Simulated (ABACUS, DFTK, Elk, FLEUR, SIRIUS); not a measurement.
**Equation of state of KBr under PBEsol**

Space group Fm-3m (No. 225). a = 6.600 Å, b = 6.600 Å, c = 6.600 Å, α = 90.00°, β = 90.00°, γ = 90.00°
| atom | site | symmetry | x | y | z |
| --- | --- | --- | --- | --- | --- |
| Br | 4b | m-3m | 0.5000 | 0.0000 | 0.0000 |
| K | 4a | m-3m | 0.0000 | 0.0000 | 0.0000 |

The cell was scaled at fixed shape and fractions and run with SIRIUS, all-electron FP-LAPW, apw+lo standard; PBEsol, k mesh 7 × 7 × 7 on the cell of 2 atoms, fermi-dirac occupations of 0.05 eV, no spin polarisation, no spin-orbit coupling. Energies are those that the program minimises, any entropy of the smearing included.

```csv
V (Å³/atom),energy over the lowest row (meV/atom)
33.7808,2.591
34.4995,?
35.2183,0.000
35.9370,0.836
36.6557,2.955
37.3745,6.075
38.0932,10.273
```

Task: Fit the third-order Birch-Murnaghan form, give V0, B0 and B′, and predict the energy left open.

Result: With y = (V0/V)^(2/3), E = E0 + (9 V0 B0/16) [(y - 1)³ B′ + (y - 1)² (6 - 4y)]. Least squares through the rows shown give V0 = 35.1220 Å³/atom, E0 = -0.011 meV, B0 = 15.17 GPa (1 eV/Å³ = 160.218 GPa) and B′ = 4.42, with a largest miss of 0.031 meV. At V = 34.4995 the form with these constants gives 0.528 meV; the run gave 0.523 meV an atom. Other set-ups at this level, from all their volumes (Å³/atom, GPa): ABACUS, PseudoDojo NC SR 0.4.1 PBEsol standard, plane waves: V0 35.105, B0 15.4; DFTK, PseudoDojo SR PBEsol 0.4.1 standard (PBEsol): V0 35.106, B0 15.4; Elk, all-electron APW+lo, large basis: V0 35.127, B0 15.4; FLEUR, all-electron, FLAPW: V0 35.128, B0 15.4. Measured volume: 35.91 Å³/atom at 298.15 K (a printed reference work), so the fit lies -2.2 % from it. The runs are for a static lattice.

Wall time with 2 atoms in the input: PBEsol equation of state in Elk, 5.8 min on 2 threads. Time covers all that its run computed. The hosts were shared, so times are rough.
